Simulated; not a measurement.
## Bands of CsH

```
Cs H
1.0
     3.81841    0.00000    0.00000
     0.00000    3.81841    0.00000
     0.00000    0.00000    3.81841
Cs H
1 1
Direct
  0.00000 0.00000 0.00000
  0.50000 0.50000 0.50000
```

Atom numbers follow the list: Cs1, H2.

Conventional cell: a = 3.818 Å, b = 3.818 Å, c = 3.818 Å, α = 90.00°, β = 90.00°, γ = 90.00°. Around Cs (atom 1) lie 8 H at 3.31 Å. H (atom 2) is surrounded by 8 Cs at 3.31 Å.

The cell is the one relaxed in the Materials Project (mp-632319), not relaxed further here; entries there can be hypothetical.

Spin–orbit coupling is left out, though it moves levels of the heavy atoms by tenths of an eV or more.

Theory: DFT, r2SCAN, all-electron LAPW, scalar-relativistic.

Numerical set-up: a Γ-centred 8×8×8 k mesh, Fermi–Dirac smearing of 0.01 eV, basis error target 0.5 meV/atom, no spin polarisation.

Points in fractions of the reciprocal vectors of this cell: Γ (0, 0, 0), X (0, 0.5, 0), M (0.5, 0.5, 0), R (0.5, 0.5, 0.5). The path joins them by straight lines in the order Γ–X–M–Γ–R–X–R–M; legs that retrace an earlier one aren't tabulated. Energies are in eV from the top of the valence band.

Q: Is there a gap, and where are the band edges?

A: 3.18 eV, direct at R (0.5, 0.5, 0.5).

Q: List the levels between -20 and 3 eV at the symmetry points.

A: 
Γ: -8.14 (×3), -1.87
X: -9.66, -7.99 (×2), -0.23
M: -9.35 (×2), -7.85, -1.19
R: -9.13 (×3), 0.00

Cost: the run behind this (2 atoms in its input) needed 7 s of wall time on one thread (processor not recorded). Command: `dft run input.yaml --threads 1 --pin off --max-ram 2048MiB --backend cpu --events-out ev --progress --plain --runs-dir out`. The program was a development build.
